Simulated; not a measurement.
# MnPt3 (Pm-3m): equation of state

One table from this session's results is given with a row withheld; the runs are named, their logs left out.

Program: an electronic-structure code. Level of theory: DFT r²SCAN, scalar-relativistic, plane waves, PAW. These are calculated values, not measurements.

**The structure to begin with**

The structure is cubic, space group Pm-3m (No. 221). The conventional cell has a = 3.907 Å, b = 3.907 Å, c = 3.907 Å, α = 90.00°, β = 90.00°, γ = 90.00°. Mn (site symmetry m-3m) has 12 Pt at 2.76 Å in its first shell of neighbours. Pt (site symmetry 4/mmm) has 4 Mn at 2.76 Å and 8 Pt at 2.76 Å in its first shell of neighbours.

Coordinates:

```
CELL_PARAMETERS angstrom
3.90704 0.00000 0.00000
0.00000 3.90704 0.00000
0.00000 0.00000 3.90704
ATOMIC_POSITIONS crystal
Mn 0.00000 0.00000 0.00000
Pt 0.00000 0.50000 0.50000
Pt 0.50000 0.00000 0.50000
Pt 0.50000 0.50000 0.00000
```

This cell comes from an earlier session at r²SCAN: 14.910 Å³/atom at -0.03 GPa, on a 8×8×8 mesh.

Volume factors to run: 0.980, 1.020, 0.960, 1.040, 1.070.

Set-up of the first run:

File input.yaml:

```yaml
crystal:
  lattice:
    - [3.8808173629, 0.0, 0.0]
    - [0.0, 3.8808173629, 0.0]
    - [0.0, 0.0, 3.8808173629]
  atoms:
    - { symbol: Mn, position: [0.0, 0.0, 0.0], spin: 4.45 }
    - { symbol: Pt, position: [0.0, 0.5, 0.5] }
    - { symbol: Pt, position: [0.5, 0.0, 0.5] }
    - { symbol: Pt, position: [0.5, 0.5, 0.0] }
basis:
  ecutwfc: 500
  ecutrho_ratio: 4
kpoints:
  mp_grid: { grid: [8, 8, 8] }
hamiltonian:
  xc: r2scan
scf:
  occupations: { method: gaussian, width: 0.05 }
output:
  forces: true
  stress: true
  eigenvalues: true
  populations: true
magnetization:
  spin_polarized: true
```

On the command line:

```
dft run input.yaml --threads 4 --pin off --max-ram 7168MiB --backend cpu --events-out ev --progress --plain --runs-dir out
```

Among the steps run: Scaling the volume by 0.980; Volume × 1.020; Volume × 0.960; Scaling the volume by 1.040; Volume × 1.070.

One of the session's tables, all rows but one given; the rest of the session is left out.

It belongs to the step «Energy and pressure against volume». 

```
volume (Å³/atom)  energy (meV/atom)  pressure (GPa)  moment of atom 1 (μB)
          14.314              18.06           10.28                   3.97
          14.612               4.21            4.76                   4.01
          14.910               0.00           -0.03                   4.05
          15.208               4.10           -4.12                   4.10
          15.507                  ?               ?                      ?
          15.954              43.74          -12.32                   4.20
```

**Question.** Estimate the row for volume (Å³/atom) = 15.507.

Worked estimate for «energy (meV/atom)». A straight line through the neighbours (15.208, 4.10) and (15.954, 43.74) gives 4.10 + (43.74 − 4.10) × (15.507 − 15.208) / (15.954 − 15.208) = 19.99; a parabola fitted to 3 rows on both sides gives 14.95.

**Answer.** energy (meV/atom): 15.29; pressure (GPa): -7.78; moment of atom 1 (μB): 4.14. In «energy (meV/atom)» the line misses by +4.70 and the parabola by -0.34.

Caveats from the session: Warnings in the runs' records: stability check not made.

Timing: 6 of the runs behind this (inputs of 4 atoms) needed 11 to 28 s of wall time each (median 12 s), on 4 threads of Arm Neoverse V2. The hosts were shared, so the times are rough. The program was a development build.
